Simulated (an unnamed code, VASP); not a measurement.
# AgCl in VASP and in the unnamed code

```
CELL_PARAMETERS angstrom
0.00000 2.77315 2.77315
2.77315 0.00000 2.77315
2.77315 2.77315 0.00000
ATOMIC_POSITIONS crystal
Ag 0.50000 0.50000 0.50000
Cl 0.00000 0.00000 0.00000
```

Alike in both runs: task relaxation of cell and atoms; functional PBEsol; k mesh 8 × 8 × 8; occupations gaussian, width 0.02 eV; no spin polarisation.

|  | VASP | unnamed code |
| --- | --- | --- |
| version | VASP 6.6.1 | unnamed code |
| potentials or method | VASP PAW PBE potentials, release 64 (Ag, Cl) | scalar-relativistic, plane waves, PAW |
| plane-wave cutoff (eV) | 600 | 420 |
| valence electrons in the cell | 18 | 26 |

|  | VASP | unnamed code | unnamed code less VASP |
| --- | --- | --- | --- |
| gap on the k mesh at the Fermi level, each at its own relaxed structure (eV) | 0.72 | 0.72 | +0.002 |
| relaxed volume (Å³/atom) | 20.19 | 20.22 | +0.034 |
| relaxed cell length with the largest relative difference (Å) | 3.851 | 3.853 | +0.0021 |
| energy change over the relaxation (meV/atom) | -10 | -10 | +0.4 |

The two sets of potentials don't hold the same shells in valence.

Caveats: the PAW data sets were made with another functional, which shifts forces and pressure a little (VASP). As with any semilocal functional, this PBEsol gap is likely too small. A k mesh can miss the band edges.

How long it took:

- unnamed code: 2.1 s of wall time on 4 threads of an Arm Neoverse V1, started by `dft run input.yaml --threads 4 --pin off --max-ram 9216MiB --backend cpu --events-out ev --progress --plain --runs-dir out`.

Each time is that of a single run on a host shared with other jobs, which can slow it. The unnamed code's time covers its whole relaxation, of 4 steps. The unnamed code was a development build. These times show the scale of the cost.
